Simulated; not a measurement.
**BaSn2: stress in a strained cell**

BaSn2 is deformed so: equal xx and yy strain of -2 %. What stress and forces result, by LAPW, PAW and all-electron datasets made for the crystal?

Computed with an electronic-structure code (DFT LDA, scalar-relativistic, unless a step's input says otherwise).

## (1) Starting point

Symmetry: P-3m1, No. 164, trigonal system. The conventional cell has a = 4.652 Å, b = 4.652 Å, c = 5.546 Å, α = 90.00°, β = 90.00°, γ = 120.00°. Ba (site symmetry -3m) has 6 Sn at 3.47 Å in its first shell of neighbours. Sn (site symmetry 3m) is surrounded by 3 Sn at 2.92 Å and 3 Ba at 3.47 Å.

As a file:

```cif
data_structure
_symmetry_space_group_name_H-M 'P-3m1'
_symmetry_Int_Tables_number 164
_cell_length_a 4.6520
_cell_length_b 4.6520
_cell_length_c 5.5460
_cell_angle_alpha 90.000
_cell_angle_beta 90.000
_cell_angle_gamma 120.000
_cell_volume 103.94
loop_
_atom_site_label
_atom_site_type_symbol
_atom_site_symmetry_multiplicity
_atom_site_Wyckoff_symbol
_atom_site_fract_x
_atom_site_fract_y
_atom_site_fract_z
_atom_site_occupancy
Ba1 Ba 1 b 0.00000 0.00000 0.50000 1
Sn1 Sn 2 d 0.66667 0.33333 0.89694 1
```

The file gives the conventional cell by its symmetry; the runs use the cell typed in the input.

Atoms are numbered in the order of the input: Ba1, Sn2, Sn3.

## (2) The deformed structure

Space group P-3m1 before, P-3m1 after.

## (3) Full-potential LAPW

input.yaml

```yaml
crystal:
  lattice:
    - [4.5589599242, 0.0, 0.0]
    - [-2.2794799622, 3.9481751093, 0.0]
    - [0.0, 0.0, 5.546]
  atoms:
    - { symbol: Ba, position: [0.0, 0.0, 0.5] }
    - { symbol: Sn, position: [0.6666666667, 0.3333333333, 0.89694] }
    - { symbol: Sn, position: [0.3333333333, 0.6666666667, 0.10306] }
kpoints:
  mp_grid: { grid: [8, 8, 6] }
  band_path:
    path:
      - [0.0, 0.0, 0.0]
      - [0.5, 0.0, 0.0]
      - [0.3333333333, 0.3333333333, 0.0]
      - [0.0, 0.0, 0.0]
      - [0.0, 0.0, 0.5]
      - [0.5, 0.0, 0.5]
      - [0.3333333333, 0.3333333333, 0.5]
      - [0.0, 0.0, 0.5]
      - [0.5, 0.0, 0.5]
    npoints: 5
scf:
  occupations: { method: fermi_dirac, width: 0.08 }
hamiltonian:
  xc: lda
  pseudopotentials: { kind: all_electron, lapw: { basis_error: 0.0005 } }
output:
  forces: true
  stress: true
  eigenvalues: true
```

Launch:

```bash
$ dft run input.yaml --threads 1 --pin off --max-ram 4096MiB --backend cpu --events-out ev --progress --plain --runs-dir out
```

Standard output, shortened:

```text
LAPW: plane waves up to 8.274 Å⁻¹, error target 5.0e-4 eV per atom; small_component_spin mean_spin; Sn in spheres of 1.435 Å, 22 of its electrons in bands, Dirac shells []; Ba in spheres of 1.435 Å, 28 of its electrons in bands, Dirac shells []
[...]
Pseudopotentials: kind: all_electron
Pseudopotential: Ba, LAPW, valence charge 28, Koelling and Harmon's equation, gaussian nucleus
Pseudopotential: Sn, LAPW, valence charge 22, Koelling and Harmon's equation, gaussian nucleus
Functional definition: SPW92
[...]
Crystal: 3 atoms, lattice volume = 99.826 Å³
Basis set: ecut = 260.7997702701612 eV, 939 PW (Γ), exchange–correlation at level 2
Bands: 44, of which v1, the nominal top of the filled ones, is band 36 counted from 1 (35 counted from 0)
Symmetry: 12 space group operations
Space group: P-3m1 (ITA 164), of the structure as read, at distance tolerance 4.6e-5 Å
k-points: 50 of 384
[...]
SCF iter   1: F=—  HF=-557094.458022 eV  |F-HF|=—  |Δ(HF+E_count)|=         —  Δρ=1.40e-2  dr2=3.08e-1  ethr=4.28e-4  ⟨swp⟩=2.7  Hψ=14232  notcnv=0
[...]
the basis was enlarged: its passes take 244.1 KiB over the memory plan, 1 of 1 planned eigensolver slots
[...]
SCF iter  10: F=-557094.328054 eV  HF=-557094.328054 eV  |F-HF|=4.23e-8  |Δ(HF+E_count)|=   7.83e-8  Δρ=4.07e-6  dr2=5.80e-8  ethr=5.90e-10  ⟨swp⟩=2.4  Hψ=6496  notcnv=0
[...]
NSCF: frozen V_eff on 41 k-points
SCF converged after 10 iterations
Free energy (F): -557094.328054 eV
[...]
E sigma→0 (E₀):  -557094.325059 eV
Entropy (-TS):   -0.005991 eV (-1.997 meV/atom)
Fermi energy:    12.349689 eV
[...]
--- Forces (eV/Å), atoms counted from 1 ---
  atom   1  Ba     0.00000000     0.00000000     0.00000000
  atom   2  Sn     0.00000000    -0.00000000    -0.06833359
  atom   3  Sn    -0.00000000     0.00000000     0.06833359
[...]
--- Stress (GPa, compression-positive) ---
        0.889064       0.000000      -0.000000
        0.000000       0.889064      -0.000000
       -0.000000      -0.000000      -0.850964
  P = ⅓ Tr σ = 0.3091 GPa (3.091 kbar)
--- Band table (eV; the first three rows and the last of 50) ---
[...]
```

Run time: 64 s. Hardware: 1 thread of Arm Neoverse V2, shared host; peak memory 0.57 GiB.

In short: pressure 0.31 GPa; no gap; largest force 0.068 eV/Å.

## (4) PAW on the default files

input.yaml

```yaml
crystal:
  lattice:
    - [4.5589599242, 0.0, 0.0]
    - [-2.2794799622, 3.9481751093, 0.0]
    - [0.0, 0.0, 5.546]
  atoms:
    - { symbol: Ba, position: [0.0, 0.0, 0.5] }
    - { symbol: Sn, position: [0.6666666667, 0.3333333333, 0.89694] }
    - { symbol: Sn, position: [0.3333333333, 0.6666666667, 0.10306] }
kpoints:
  mp_grid: { grid: [8, 8, 6] }
scf:
  occupations: { method: fermi_dirac, width: 0.08 }
hamiltonian:
  xc: lda
  pseudopotentials: { kind: paw }
output:
  forces: true
  stress: true
  eigenvalues: true
  efg: { contact_densities: true }
  write_density: true
  write_potential: true
  elf: true
  volumetric_format: npy
```

Launch:

```bash
$ dft run input.yaml --threads 1 --pin off --max-ram 4096MiB --backend cpu --events-out ev --progress --plain --runs-dir out
```

Standard output:

```text
Sn, Ba: output.efg is read without spin–orbit coupling, which moves field gradients at and beside such atoms by some per cent and up to a factor of two; PAW files take it under magnetization.noncollinear and magnetization.spin_orbit
Engine: dft
Pseudopotentials: kind: paw
Pseudopotential: Ba, paw, valence charge 10, recommended cutoff 420 eV (normal)
Pseudopotential: Sn, paw, valence charge 14, recommended cutoff 420 eV (normal)
[... 1 set-up line as earlier in the session ...]
  exchange = slater_x
  correlation = pw_c
Crystal: 3 atoms, lattice volume = 99.826 Å³
Basis set: ecut = 420 eV, 1921 PW (Γ)
Bands: 23, of which v1, the nominal top of the filled ones, is band 19 counted from 1 (18 counted from 0)
[... 2 set-up lines as earlier in the session ...]
k-points: 50 of 384
Non-local potential: Ba, projectors of the file, l = 0: 3, l = 1: 2, l = 2: 2, l = 3: 2
Non-local potential: Sn, projectors of the file, l = 0: 2, l = 1: 2, l = 2: 2, l = 3: 2
PAW form: soft (Blöchl's): semilocal exchange-correlation on the pseudo side does not see the compensation charge
PAW frozen core: Ba, regenerated for the run's functional, and the local potential with it (the file was generated under x = pbe(κ = 0.804, μ = 0.2195149727645171), c = pbe(β = 0.06672455060314922))
PAW frozen core: Sn, regenerated for the run's functional, and the local potential with it (the file was generated under x = pbe(κ = 0.804, μ = 0.2195149727645171), c = pbe(β = 0.06672455060314922))
PAW one-centre angular grid: Ba, 194 points (default); XC on 64 Gauss nodes
PAW one-centre angular grid: Sn, 590 points (default); XC on 64 Gauss nodes
Initial density: superposition of atomic densities (neutral atoms: chi_scale 0, normalization atom), corrected by the library's trained network
Initial wavefunctions: pseudopotential atomic-orbital guess
Functional: x = slater, c = lda
SCF iter   1: F=—  HF=-17540.628473 eV  |F-HF|=—  |Δ(HF+E_count)|=         —  Δρ=5.90e-3  dr2=1.72e-2  ethr=1.77e-3  ⟨swp⟩=7.9  Hψ=6831  notcnv=0
preconditioner: auto → Resta (q_TF=auto, 2.323 Å⁻¹)  ε∞=2.7  [insulator: Δε(μ)=0.179 eV  Ē_g=17.107 eV  σ=0.080 eV  W_gap=0.51  n_scr=22 (ndim 8)  ℏωp=22.3 eV  f_vac=0.000  D(μ)=0.27/eV (n_scr^D=0)  ε∞_Penn≈2.7]
SCF iter   2: F=—  HF=-17540.623562 eV  |F-HF|=—  |Δ(HF+E_count)|=   4.91e-3  Δρ=2.55e-3  dr2=3.23e-3  ethr=4.51e-5  ⟨swp⟩=2.7  Hψ=2568  notcnv=0
SCF iter   3: F=—  HF=-17540.623007 eV  |F-HF|=—  |Δ(HF+E_count)|=   5.55e-4  Δρ=5.14e-4  dr2=1.57e-4  ethr=8.50e-6  ⟨swp⟩=2.0  Hψ=2086  notcnv=0
SCF iter   4: F=—  HF=-17540.623007 eV  |F-HF|=—  |Δ(HF+E_count)|=   3.83e-7  Δρ=5.31e-5  dr2=3.40e-6  ethr=4.13e-7  ⟨swp⟩=1.2  Hψ=1166  notcnv=0
SCF iter   5: F=—  HF=-17540.623008 eV  |F-HF|=—  |Δ(HF+E_count)|=   1.25e-6  Δρ=1.02e-5  dr2=1.83e-7  ethr=8.94e-9  ⟨swp⟩=3.0  Hψ=2226  notcnv=0
SCF iter   6: F=-17540.623008 eV  HF=-17540.623008 eV  |F-HF|=8.00e-10  |Δ(HF+E_count)|=   3.70e-8  Δρ=2.95e-6  dr2=8.91e-9  ethr=2.63e-10  ⟨swp⟩=11.4  Hψ=9623  notcnv=0
SCF 1 converged in 6 iterations: F = -17540.623008 eV  dr2 = 8.91e-9
SCF converged after 6 iterations
Free energy (F): -17540.623008 eV
Harris-Foulkes:  -17540.623008 eV  (|F-HF|=8.00e-10)
Internal energy: -17540.617012 eV  (E = F + TS)
E sigma→0 (E₀):  -17540.620010 eV
Entropy (-TS):   -0.005996 eV (-1.999 meV/atom)
Fermi energy:    9.580150 eV
--- Per-component energies (eV) ---
  E_band       = -244.662696
  E_kinetic    = 548.013892
  E_local      = -2510.172408  (includes V_loc(G=0)·N_el)
  E_nonlocal   = 4.414762
  E_hartree    = 1399.629379
  E_xc         = -926.203855
  E_vxc        = -334.853153  (∫ρ·V_xc dr)
  E_paw        = -13048.776381  (= ΣΔE_a)
  E_vpaw       = -751.326693  (= ΣTr[D̂ρ^β])
  E_aug_tail   = -0.000003  (compensation charges beyond the density's cutoff)
  E_ewald      = -3008.654711
  E_core_change = 1.132312  (= ΣΔE_core)
  E_smearing   = -0.005996  (= −TS)
  E_closure    = 0.000000  (closes the sum)
  Σ components = -17540.623008   (vs F -17540.623008, Δ=0.00e0)
--- Forces (eV/Å), atoms counted from 1 ---
  atom   1  Ba     0.00000000     0.00000000     0.00000000
  atom   2  Sn    -0.00000000     0.00000000    -0.06838369
  atom   3  Sn     0.00000000    -0.00000000     0.06838369
  max |Σ_I F_I| component: 9.25e-18 eV/Å
--- Stress (GPa, compression-positive) ---
        0.884030      -0.000000       0.000000
       -0.000000       0.884030      -0.000000
        0.000000      -0.000000      -0.853024
  P = ⅓ Tr σ = 0.3050 GPa (3.050 kbar)
--- PAW observables at the nuclei: V_zz in 10²¹ V/m², potentials from the cell's mean, atoms counted from 1 ---
  atom   1  Ba V_zz =    +3.956408   η = 0.0000   by run symmetry: allowed
            electrostatic potential = -9624.497619 V   contact ρ = 2057501.574639 e/Å³
  atom   2  Sn V_zz =    -6.356068   η = 0.0000   by run symmetry: allowed
            electrostatic potential = -8173.128014 V   contact ρ = 1231462.330063 e/Å³
  atom   3  Sn V_zz =    -6.356068   η = 0.0000   by run symmetry: allowed
            electrostatic potential = -8173.128014 V   contact ρ = 1231462.330063 e/Å³
--- Band table (eV; the first three rows and the last of 50) ---
  k-point 0: bands = ["-18.7771", "-12.0538", "-12.0538", "-11.9262", "-11.9262", "-11.8162", "-11.7684", "-11.7034", "-11.7034", "-11.6558", "-11.6558", "-4.1424", "-3.8050", "-3.8050", "-0.5915", "5.6006", "8.0028", "8.2753", "8.2753", "10.0049", "11.6879", "11.6879", "12.2349"]
  k-point 1: bands = ["-18.7767", "-12.0542", "-12.0542", "-11.9263", "-11.9263", "-11.8162", "-11.7682", "-11.7032", "-11.7032", "-11.6555", "-11.6555", "-4.1906", "-3.8042", "-3.8042", "-0.4473", "5.1878", "8.3747", "8.3747", "8.3790", "10.1071", "11.0920", "11.0920", "12.2315"]
  k-point 2: bands = ["-18.7760", "-12.0550", "-12.0550", "-11.9266", "-11.9266", "-11.8162", "-11.7676", "-11.7030", "-11.7030", "-11.6547", "-11.6547", "-4.2806", "-3.8024", "-3.8024", "-0.1404", "4.5180", "8.6339", "8.6339", "8.9880", "10.3758", "10.3758", "10.4292", "11.7433"]
  k-point 49: bands = ["-18.7505", "-12.0791", "-11.9448", "-11.9139", "-11.8609", "-11.8265", "-11.8096", "-11.7901", "-11.7021", "-11.6894", "-11.6320", "-4.1226", "-4.0773", "-4.0102", "1.5023", "2.2604", "6.4804", "7.6453", "7.6922", "10.9305", "11.6332", "12.0236", "12.7770"]
```

It took 11 s on 1 thread of Arm Neoverse V2, shared host; peak memory 0.47 GiB.

Read from it: pressure 0.31 GPa; no gap; largest force 0.068 eV/Å; Vzz Ba1 3.96 (η = 0.00), Sn2 -6.36 (η = 0.00) (10²¹ V/m²).

Density in a lattice plane of the grid's cell (edges 4.56 and 5.55 Å, at 0.000 of the third edge), which holds Ba.

Values in e/Å³, 12 rows by 10 columns:
```
0.03 0.04 0.07 0.13 0.23 0.28 0.23 0.13 0.07 0.04
0.04 0.04 0.06 0.11 0.18 0.21 0.18 0.11 0.06 0.04
0.17 0.13 0.09 0.09 0.12 0.13 0.12 0.09 0.09 0.13
0.95 0.70 0.27 0.10 0.07 0.08 0.07 0.10 0.27 0.70
1.07 1.34 0.72 0.15 0.06 0.05 0.06 0.15 0.72 1.34
0.19 1.05 0.98 0.19 0.05 0.04 0.05 0.19 0.98 1.05
1.07 1.34 0.72 0.15 0.06 0.05 0.06 0.15 0.72 1.34
0.95 0.70 0.27 0.10 0.07 0.08 0.07 0.10 0.27 0.70
0.17 0.13 0.09 0.09 0.12 0.13 0.12 0.09 0.09 0.13
0.04 0.04 0.06 0.11 0.18 0.21 0.18 0.11 0.06 0.04
0.03 0.04 0.07 0.13 0.23 0.28 0.23 0.13 0.07 0.04
0.03 0.04 0.07 0.14 0.25 0.31 0.25 0.14 0.07 0.04
```
Columns run along the first of these edges and rows up along the second, over one cell in 10 and 12 even steps from the bottom left corner. Atoms in the plane (fractional): Ba at (0.00, 0.50).

ELF in the same plane.

Ten even steps from '0' (0.03) to '9' (0.87):
```
00012345555555432100
00012345555555432100
00001245555555421000
00000134555554310000
33210013555553100123
88752102345432012578
99986210133310126899
67998520012100258997
01699730000000379961
00389840000000489830
01699730000000379961
67998520012100258997
99986210133310126899
88752102345432012578
33210013555553100123
00000134555554310000
00001245555555421000
00012345555555432100
00012345555555432100
00012345666665432100
```
Columns run along the first of these edges and rows up along the second, over one cell in 20 and 20 even steps from the bottom left corner. Atoms in the plane (fractional): Ba at (0.00, 0.50).

Both are smooth fields of the valence electrons: close to the nuclei they are not physical.

Outside the cores ELF peaks at 0.75 beside Sn, off the lines to its neighbours, 1.6 Å from Sn; 0.56 on the Sn–Sn line, 1.4 Å from Sn.

## (5) Datasets made for this crystal

input.yaml, as its differences from that of step 4:

```diff
@@ -15,3 +15,3 @@
   xc: lda
-  pseudopotentials: { kind: paw }
+  pseudopotentials: { kind: all_electron, datasets: crystal }
 output:
@@ -21,5 +21 @@
   efg: { contact_densities: true }
-  write_density: true
-  write_potential: true
-  elf: true
-  volumetric_format: npy
```

Launch:

```bash
$ dft run input.yaml --threads 1 --pin off --max-ram 4096MiB --backend cpu --events-out ev --progress --plain --runs-dir out
```

Standard output, shortened:

```text
[...]
band count auto-derived: 24 (N_el = 38.0; filled up to band 19; 23 by the electrons, moments and atoms)
Sn, Ba: output.efg is read without spin–orbit coupling, which moves field gradients at and beside such atoms by some per cent and up to a factor of two; PAW files take it under magnetization.noncollinear and magnetization.spin_orbit
[...]
[... 1 set-up line as earlier in the session ...]
Pseudopotential: Ba, paw, valence charge 10, recommended cutoff 260 eV (normal), Koelling and Harmon's equation, gaussian nucleus
Pseudopotential: Sn, paw, valence charge 14, recommended cutoff 260 eV (normal), Koelling and Harmon's equation, gaussian nucleus
[... 1 set-up line as earlier in the session ...]
[...]
Crystal: 3 atoms, lattice volume = 99.826 Å³
Basis set: ecut = 260 eV, 921 PW (Γ)
Bands: 24, of which v1, the nominal top of the filled ones, is band 19 counted from 1 (18 counted from 0)
[...]
  atom   2  Sn     0.00000000     0.00000000    -0.06847168
  atom   3  Sn    -0.00000000    -0.00000000     0.06847168
[...]
--- Stress (GPa, compression-positive) ---
        0.888503       0.000000       0.000000
        0.000000       0.888503      -0.000000
        0.000000      -0.000000      -0.851568
  P = ⅓ Tr σ = 0.3085 GPa (3.085 kbar)
--- PAW observables at the nuclei: V_zz in 10²¹ V/m², potentials from the cell's mean, atoms counted from 1 ---
  atom   1  Ba V_zz =    +4.014708   η = 0.0000   by run symmetry: allowed
            electrostatic potential = -9619.526504 V   contact ρ = 2057087.048458 e/Å³
  atom   2  Sn V_zz =    -6.296892   η = 0.0000   by run symmetry: allowed
            electrostatic potential = -8169.116208 V   contact ρ = 1231344.833144 e/Å³
  atom   3  Sn V_zz =    -6.296892   η = 0.0000   by run symmetry: allowed
            electrostatic potential = -8169.116208 V   contact ρ = 1231344.833144 e/Å³
--- Band table (eV; the first three rows and the last of 50) ---
[... band rows left out ...]
[...]
```

Run time: 15 s. Hardware: 1 thread of Arm Neoverse V2, shared host; peak memory 0.6 GiB.

This run gives: pressure 0.31 GPa; no gap; largest force 0.068 eV/Å; Vzz Ba1 4.01 (η = 0.00), Sn2 -6.30 (η = 0.00) (10²¹ V/m²).

## (6) Stress and forces compared

Stress (GPa, compression positive):

| method | xx | yy | zz | yz | xz | xy |
| --- | --- | --- | --- | --- | --- | --- |
| LAPW | 0.89 | 0.89 | -0.85 | 0.00 | 0.00 | 0.00 |
| PAW | 0.88 | 0.88 | -0.85 | 0.00 | 0.00 | 0.00 |
| crystal datasets | 0.89 | 0.89 | -0.85 | 0.00 | 0.00 | 0.00 |

Forces (eV/Å):

| atom | LAPW x | LAPW y | LAPW z | PAW x | PAW y | PAW z | crystal datasets x | crystal datasets y | crystal datasets z |
| --- | --- | --- | --- | --- | --- | --- | --- | --- | --- |
| Ba1 | 0.000 | 0.000 | 0.000 | 0.000 | 0.000 | 0.000 | 0.000 | 0.000 | 0.000 |
| Sn2 | 0.000 | 0.000 | -0.068 | 0.000 | 0.000 | -0.068 | 0.000 | 0.000 | -0.068 |
| Sn3 | 0.000 | 0.000 | 0.068 | 0.000 | 0.000 | 0.068 | 0.000 | 0.000 | 0.068 |

```
          method  pressure (GPa)  largest force (eV/Å)  Vzz Ba1 (10²¹ V/m²)  Vzz Sn2 (10²¹ V/m²)  SCF cycles, by the record's count
            LAPW            0.31                 0.068                    –                    –                                 10
             PAW            0.31                 0.068                 3.96                -6.36                                  6
crystal datasets            0.31                 0.068                 4.01                -6.30                                  9
```

## (7) Summary of results

```
                                 quantity                                           value
                                 pressure  LAPW 0.31, PAW 0.31, crystal datasets 0.31 GPa
largest shear or deviatoric stress (LAPW)                                        1.16 GPa
```

In words: The largest part of the stress beyond the pressure is 1.16 GPa in size, in the zz component; the atoms are carried along and not relaxed. No run of the undeformed cell stands beside it, so pressure and stress hold what the given cell had before the change, as far as its symmetry allows. PAW: stress within 0.01 GPa of LAPW, forces within 1 meV/Å. Crystal datasets: stress within 0.01 GPa of LAPW, forces within 1 meV/Å. Spin-orbit coupling is left out, though the cell holds Ba; in elements this heavy it can shift bands and gaps by tenths of an eV.
